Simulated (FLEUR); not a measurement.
# TaTi: band structure with r2SCAN

Crystal: TaTi.

```
Ta Ti
1.0
     1.63288   -2.29749    0.00000
     1.63288    2.29749    0.00000
     0.00000    0.00000    4.68413
Ta Ti
1 1
Direct
  0.00000 0.00000 0.00000
  0.50000 0.50000 0.50000
```

The cell comes from a database or a generator and needn't be the stable form of this composition.

```yaml
Program: FLEUR MaX-R8.1 (later development tree)
Task: band structure
Functional: r2SCAN
Potentials_or_basis: all-electron
Basis: FLAPW
Kmax: 4.1 1/bohr
k_mesh: 10 × 10 × 6
Occupations: fermi-dirac, width 0.05 eV
Spin: no spin polarisation
Gmax: 12.7 1/bohr
Muffin-tin_radii: Ta 2.47, Ti 2.47 bohr
lmax: Ta 10, Ti 10
lnonsphr: Ta 10, Ti 10
Local_orbitals_a_species: Ta 4, Ti 5
Max_iterations: 80
Mixing_factor: 0.05
Mixer: Anderson
Mixer_history: 30
Density_convergence: 0.0001 me/bohr^3
```

The band gap along the path is none (metal or under the smearing width) and the valence electrons inside the program's atomic spheres are Ta 24.76; Ti 10.52 (radii Ta 2.47, Ti 2.47 bohr).

Levels at the corners of the path, in eV from the Fermi level:
```csv
point,band 17,band 18,band 19,band 20,band 21,band 22
Γ,-3.60,-1.07,0.94,0.99,1.05,1.16
X,-2.42,-2.31,-1.12,0.26,3.05,3.23
S,-1.73,-1.71,-0.81,-0.61,0.10,2.70
R,-3.53,-1.20,-0.56,1.02,1.50,2.97
A,-1.77,-1.18,-0.93,-0.72,-0.69,3.43
Z,-4.33,-0.59,-0.21,0.29,0.43,2.54
Γ,-3.60,-1.07,0.94,0.99,1.05,1.16
Y,-3.14,-2.81,-0.81,1.36,3.23,3.88
X1,-2.42,-2.31,-1.12,0.26,3.05,3.23
A1,-1.77,-1.18,-0.93,-0.72,-0.69,3.43
T,-2.14,-1.68,-1.01,1.28,1.30,1.87
Y,-3.14,-2.81,-0.81,1.36,3.23,3.88
Z,-4.33,-0.59,-0.21,0.29,0.43,2.54
T,-2.14,-1.68,-1.01,1.28,1.30,1.87
```

Core levels (eV from the Fermi level):
| atom | levels |
| --- | --- |
| 1 Ta | 1s1/2 -67276.3, 2s1/2 -11546.0, 2p1/2 -11032.1, 2p3/2 -9761.8, 3s1/2 -2640.2, 3p1/2 -2412.3, 3p3/2 -2138.8, 4s1/2 -533.4, 3d3/2 -1754.9, 3d5/2 -1695.3, 4p1/2 -439.5, 4p3/2 -376.6, 4d3/2 -222.5, 4d5/2 -210.9 |
| 2 Ti | 1s1/2 -4863.1, 2s1/2 -531.3, 2p1/2 -442.3, 2p3/2 -436.5 |

Wall time 3.1 min on 1 thread of Arm Neoverse V1 (shared host), peak memory 0.12 GiB.

Caveat: the meta-GGA is that of a development version, with a GGA for the radial functions and cores and without core tails; spin-orbit coupling is left out, which moves the levels of the heavy elements.
